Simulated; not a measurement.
Rb₂PtCl₆: reading a single point

```
Pt Rb Cl
1.0
     0.00000    4.89661    4.89661
     4.89661    0.00000    4.89661
     4.89661    4.89661    0.00000
Pt Rb Cl
1 2 6
Direct
  0.00000 0.00000 0.00000
  0.25000 0.25000 0.25000
  0.75000 0.75000 0.75000
  0.76500 0.23500 0.23500
  0.23500 0.76500 0.23500
  0.23500 0.76500 0.76500
  0.76500 0.23500 0.76500
  0.23500 0.23500 0.76500
  0.76500 0.76500 0.23500
```

Single point with r2SCAN, no spin polarisation. Cutoff 500 eV, PAW datasets, 6×6×6 Γ-centred k mesh, fermi-dirac filling (width 0.1 eV).

**Formation energy.** -1.48 eV an atom against the elements' usual phases (free molecules for gases, crystals otherwise, with no correction for O₂ or N₂), so it is bound against them; other compounds may still compete. Relaxing would lower it.
**Stress.** The pressure is 2.4 GPa (compression positive), so with the atoms held at these fractions the cell would first expand.
**Forces.** The largest is on Cl5 (and as large on other atoms): 0.48 eV/Å, components (0.00, 0.48, 0.00). It makes 180° with the line to a nearest neighbour, Pt1 at 2.30 Å, pointing away from it.
**Band edges.** Within 0.7 eV of the edges, the states project mainly on Cl p (81 %) and Pt d (18 %) below the gap and on Cl p (54 %) and Pt d (39 %) above it.
**Electronic structure.** The gap is 2.21 eV, direct at the points sampled. A semilocal functional usually gives too small a gap.
**Contacts.** Pt–Cl at 2.30 Å: least valence density 0.73 e/Å³ and ELF 0.40 there. Rb–Cl at 3.47 Å: least valence density 0.05 e/Å³ and ELF 0.02 there, a closed-shell (ionic or weak) contact. These are pseudo-fields; inside the PAW spheres they differ from the all-electron ones.
**Charges.** Bader charges in e: Rb +0.88, Pt +1.08, Cl -0.47. In the mean Pt gives up most and Cl takes most.

Origin: a database entry at a rescaled volume. Caveats: no spin-orbit coupling, which can shift this gap by tenths of an eV.

The run behind this (9 atoms in its input) took 1.8 min (wall time) on one thread of Arm Neoverse V2, with a peak memory of 1.2 GiB. The command was `dft run input.yaml --threads 1 --pin off --max-ram 2560MiB --backend cpu --events-out ev --progress --plain --runs-dir out`. The host was shared with other jobs. The program was a development build.
